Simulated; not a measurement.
CrI2

Method: PBE, scalar-relativistic; collinear spin; PAW, 420 eV, 8×8×2 k-mesh, Gaussian smearing of 0.05 eV; PAW files: the program's generated set soft_2.

```cif
data_structure
_symmetry_space_group_name_H-M 'P 1'
_symmetry_Int_Tables_number 1
_cell_length_a 4.0787
_cell_length_b 4.0787
_cell_length_c 14.8304
_cell_angle_alpha 90.000
_cell_angle_beta 90.000
_cell_angle_gamma 118.460
_cell_volume 216.90
loop_
_atom_site_label
_atom_site_type_symbol
_atom_site_fract_x
_atom_site_fract_y
_atom_site_fract_z
_atom_site_occupancy
Cr1 Cr 0.33605 0.66395 0.87960 1
Cr2 Cr 0.66395 0.33605 0.37960 1
I1 I 0.66107 0.33893 0.77087 1
I2 I 0.33893 0.66107 0.27087 1
I3 I 0.98890 0.01110 0.48853 1
I4 I 0.01110 0.98890 0.98853 1
```

The chain of runs began from a cell as deposited in COD, expanded in volume. The relaxation kept the space group but changed the cell's proportions, one axis by 10 % at equal volume, so the results may not describe the measured structure. The database's entry of this formula in the relaxed cell's space group, Cmc2_1, has axes of 3.915 × 7.560 × 13.553 Å and 33.43 Å³/atom (1973), the relaxed one 4.173 × 7.009 × 14.830 Å and 36.15.

Magnetic state: ferromagnetic, site spin moments Cr 3.67 μB.

The geometry was relaxed with PBE and stays fixed; the gap of the first row includes a band path, the others are on their meshes. A negative pressure means that the level wants a smaller cell.

```
 level         k-mesh  gap (eV)  P (GPa)  largest spin moment (μB)  rough cost (core-min)
   PBE          8×8×2     metal      0.0                      3.67                      –
r²SCAN  8×8×2, 500 eV     metal      0.2                      3.73                    2.9
 HSE06          6×6×2      1.46      0.5                      3.72                     14
```

(1) And under LDA (8×8×2): gap, the largest spin moment, pressure?

(2) Give the gap, the largest spin moment and the pressure for PBEsol (8×8×2).

Answers:

(1) Gap zero (metallic), pressure -3.4 GPa, largest spin moment 3.63 μB.

(2) Gap zero (metallic), pressure -1.9 GPa, largest spin moment 3.66 μB.

**Reading the ladder.**

The pressures rise from LDA over PBEsol to PBE. The gradient terms favour an uneven density and so weaken the binding; PBEsol's are smaller than PBE's, and LDA has none.

No row holds spin–orbit coupling, which matters for elements this heavy.

The run wasn't fully tested for a lower electronic state. The structure is built of weakly bound layers, and this functional has no dispersion term, so their spacing and all that hangs on it (volume, the soft elastic constants, low modes, dielectric constants) are poorly given. Compounds of this kind are often insulators, Mott or charge-transfer ones with an open 3d shell, so the metal found may come from the functional, which lacks a U or exact exchange, or from the structure.

Levels after the first row that show no cost went on from its state.

A gap on the mesh alone may close between its points.

With a Hubbard U or exact exchange the result depends on the state in which the open shell ends, and a lower one can't be excluded.

The hybrid's mesh is coarser. The hybrid's pressure is less tightly converged. Pressures are a third of the stress tensor's trace; costs are rough, on shared cores (Intel(R) Xeon(R) 6975P-C (Granite Rapids)).
